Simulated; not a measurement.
# Na₃YCl₆: computed properties

The calculation used DFT PBE, scalar-relativistic, plane waves, PAW.

Settings: cutoff 420 eV, Γ-centred mesh 6×6×6 on the computed 10-atom cell, Gaussian smearing of 0.02 eV; no spin polarisation.

The structure is relaxed at this level of theory with its symmetry kept. Whether it is the stable form of this composition wasn't checked.

```
Na Y Cl
1.0
     3.56132    2.05613    6.28787
    -3.56132    2.05613    6.28787
     0.00000   -4.11226    6.28787
Na Y Cl
3 1 6
Direct
  0.80133 0.80133 0.80133
  0.50000 0.50000 0.50000
  0.19867 0.19867 0.19867
  0.00000 0.00000 0.00000
  0.21973 0.62964 0.89340
  0.89340 0.21973 0.62964
  0.62964 0.89340 0.21973
  0.37036 0.10660 0.78027
  0.10660 0.78027 0.37036
  0.78027 0.37036 0.10660
```

```
Space group                                                       : R-3 (No. 148)
Volume per atom                                                   : 27.63 Å³
Formation energy from the elements' standard states (uncorrected) : -2.054 eV/atom
Kohn–Sham band gap                                                : 5.30 eV
Löwdin character of the top 1 eV of the valence band              : Cl 3p 97 %
Löwdin character of the lowest 1 eV of the conduction band        : Y 4d 77 %, Cl 3p 10 %, unprojected 5 %
Bader charges (e)                                                 : Na (2 in the cell) 0.88, Na (1 in the cell) 0.88, Y (1 in the cell) 2.12, Cl (6 in the cell) -0.79
```

Cost: 4 timed runs behind this took 2.2 s to 1.9 min of wall time each, on 1 to 2 threads of Arm Neoverse V2 (where recorded). Among them: PBE single point, 1.9 min on 2 threads. Launch command of the longest: `dft run input.yaml --threads 2 --pin off --max-ram 5120MiB --backend cpu --events-out ev --progress --plain --runs-dir out`. Some hosts were shared, so the times are rough. The program was a development build.
